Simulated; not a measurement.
ScCu: how the free axis answers a strain

ScCu, Pm-3m, a = 3.209 Å. The structure is a COD entry; whether it is the stable form wasn't checked. The program: PBEsol, PAW, 420 eV, Γ-centred 16×16×16 mesh on 2 atoms, Gaussian smearing 0.10 eV; no spin polarisation. Series: biaxial strain in the a-b plane, c and atoms relaxed; x is the strain in per cent. y is the change of c in per cent of 3.209 Å.

```tsv
x (%)	y (%)
-3.0	?
-2.0	2.12
-1.0	0.94
0.0	0.00
1.0	-0.91
2.0	-1.83
3.0	-2.87
```

Problem. Fit y = c1 x + c2 x² to the other rows, say what c1 measures, and predict the missing y.

Solution. Least squares on the rows shown. y = −0.9932 x + 0.01893 x². With no stress along c, c1 = −2C12/C11 = -0.993. With a term in x³ added, the coefficient of x becomes -0.9180, 8 % less, which shows how far this figure hangs on the form. At x = -3.0 the fit asked for gives 3.15 %. The run gave 3.52 %, so the fit is 0.37 % too low, 5.8 % of the span of the series, against an rms of 0.07 % on the fitted rows. The row lies outside the fitted range. With a term in x³ added, a fit to the same known rows predicts 3.52 %, so most of the miss is curvature that the known rows already hold.

Wall-clock times with 2 atoms in the input, where recorded: PBEsol single point, 5.2 s on one thread of Arm Neoverse V1; PBEsol cell relaxation (6 runs), 20 to 22 s each on one thread of AMD EPYC 9R45 (Zen 5). This isn't a like-for-like benchmark. The hosts were shared with other jobs. The program was a development build.
